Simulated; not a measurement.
Trial structures of FeSi: starts and ends

Computed with an electronic-structure code, DFT PBE, scalar-relativistic, plane waves, PAW. Settings: cutoff 420 eV, Γ-centred meshes spaced at most about 0.3 Å⁻¹, and about 0.25 Å⁻¹ or finer for metals (2π included), Gaussian smearing. Collinear spin in cells that started with moments and kept them past the coarse steps, no spin elsewhere.

Each guess was relaxed in cell and atoms at zero pressure, within the symmetry of its start. These are static total energies at zero pressure. Coordination counts Si atoms around Fe (those within 1.25 times the shortest such distance or 1.15 times the sum of covalent radii, 1.27 where that leaves under three; a plus sign parts nearer from farther groups).

```csv
guess,made from,start group,V start (Å³/atom),end group,V end (Å³/atom),coordination at the end,gap on mesh (eV),largest moment (μB),E over the lowest end (meV/atom)
1,random cell,Pm-3m,15.3,Pm-3m (caesium chloride),10.5,Fe 8,0,0.0,27
2,WC type,P-6m2,10.7,?,?,?,?,?,?
3,a cell as deposited in COD,P2_13,11.1,P2_13 (FeSi (B20)),11.0,Fe 7,0.17,-,0
4,WN type,Fm-3m,10.7,Fm-3m (rock salt),12.6,Fe 6,0,-,789
5,random cell,Fd-3m,15.1,Fd-3m (NaTl (B32)),11.8,Fe 4+6,0,1.9,567
```

Guess 2 as it starts:

```
Fe Si
1.0
     2.94039    0.00000    0.00000
    -1.47019    2.54645    0.00000
     0.00000    0.00000    2.86790
Fe Si
1 1
Direct
  0.66667 0.33333 0.50000
  0.00000 0.00000 0.00000
```

Problem. Fill in the missing row: what does this guess relax into, and where does it rank?

Solution. It ends in the tungsten carbide type, space group P-6m2 (No. 187), with a = 2.736 Å, c = 3.505 Å, 11.4 Å³/atom and no gap, with moments up to 0.8 μB. It lies 182 meV/atom over the lowest end, above guess 1 and below guess 5. Counting Si atoms around Fe, this end has Fe 6 and the lowest (guess 3) has Fe 7.

Space group P-6m2 (No. 187). a = 2.736 Å, b = 2.736 Å, c = 3.505 Å, α = 90.00°, β = 90.00°, γ = 120.00°
| atom | site | symmetry | x | y | z |
| --- | --- | --- | --- | --- | --- |
| Fe | 1f | -6m2 | 0.6667 | 0.3333 | 0.5000 |
| Si | 1a | -6m2 | 0.0000 | 0.0000 | 0.0000 |

Formation energies are uncorrected and refer to the elements' standard structures at the same level.

Problem. Is the lowest end bound against the elements?

Solution. Yes: its formation energy is −0.511 eV/atom. A negative formation energy is needed for stability but isn't enough: competing phases decide.

Kohn–Sham gaps at this level usually fall short of measured ones. The magnetic state reached may not be the lowest. Trial moments died out on the coarse mesh in P2_13 and Fm-3m; another magnetic start might hold. With atoms moved at random, P2_13 came back. Other cells relaxed within their symmetry can be saddle points. Some types were kept out of the candidates beforehand, so the set may lack a known form.

The B20 structure, known as the ambient form of FeSi, comes out lowest, with the caesium chloride type only 27 meV/atom above it. The latter is denser, so compression should favour it, in line with its known role as the high-pressure form.

From B20 upwards in volume, energy rises steadily; the caesium chloride type breaks the pattern, being denser yet less stable. Packing alone therefore doesn't decide the order. B20 probably gains from Fe d–Si p hybridisation, which opens a gap between largely Fe d states at this electron count. Nor does the Fe–Si count suffice: the tungsten carbide and rock salt types both have six Si neighbours, but the former keeps Fe–Fe contacts of 2.736 Å, which probably contribute to its much lower energy.

The 0.17 eV gap is, unusually, larger than the measured one, probably because a static mean-field treatment misses the correlation-driven narrowing of the Fe d bands. It therefore can't account for the gap's closing on warming or the accompanying paramagnetism.

Wall times with 2 to 8 atoms in the input, where recorded: PBE single point (2 runs), 1.9 to 99 s each; PBE cell relaxation (5 runs), 25 s to 3.3 min each. They ran on one thread of Arm Neoverse V1. Launch command: `dft run input.yaml --threads 1 --pin off --max-ram 2560MiB --backend cpu --events-out ev --progress --plain --runs-dir out`. Each time covers all that its run computed. The hosts were shared, and the program was a development build.
